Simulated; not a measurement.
## Stress against strain in In2Pt

```xyz
3
Lattice="0.0000 3.1820 3.1820 3.1820 0.0000 3.1820 3.1820 3.1820 0.0000" Properties=species:S:1:pos:R:3 pbc="T T T"
In    1.5910    1.5910    1.5910
In    4.7730    4.7730    4.7730
Pt    0.0000    0.0000    0.0000
```

Atoms are numbered in the order listed.

The cell is COD entry 9009697, as deposited and not checked against the literature; nothing was relaxed.

No spin–orbit coupling, which matters for the heavy atoms here.

The calculation used DFT, PBEsol, all-electron LAPW, scalar-relativistic.

Settings: a Γ-centred 11×11×11 k mesh, Fermi–Dirac smearing of 0.08 eV, basis error target 1 meV/atom, no spin polarisation.

The strain is applied along the Cartesian axes of the cell as listed (the other components stay zero). Fractional coordinates are held (clamped ions).

σ is the change of stress from the unstrained cell, whose pressure is 0.51 GPa (positive in compression); in σ tension is positive, so slopes are stress–strain coefficients at that pressure. In a metal the k mesh adds noise.

Only quantities that a quadratic follows smoothly over the whole series are listed; rougher ones are left out.

```tsv
εzz	σzz (GPa)	σxx (GPa)
-0.0200	-3.17	-1.94
-0.0100	-1.54	-0.94
0.0000	0.00	0.00
0.0200	2.81	1.70
```

(1) Fit the series and read off the stiffness at zero strain.

(2) One run, at εzz = 0.0100, is withheld. Predict its row.

Results:

(1) Least-squares fits y = p0 + p1 x + p2 x² to the rows give σzz (GPa): p1 = 149, p2 = -450; σxx (GPa): p1 = 91, p2 = -300. So C11 = 149 GPa and C12 = 91 GPa, which gives B = (C11 + 2 C12)/3 = 110 GPa.

(2) The fits give 1.45, 0.88; the run gave 1.45, 0.88.

Cost: 5 timed runs behind this (inputs of 3 atoms) took 41 to 63 s of wall time each (median 62 s), on one thread of Intel Xeon 6975P-C (Granite Rapids). Launch command: `dft run input.yaml --threads 1 --pin off --max-ram 4096MiB --backend cpu --events-out ev --progress --plain --runs-dir out`. The hosts were shared, and the program was a development build.
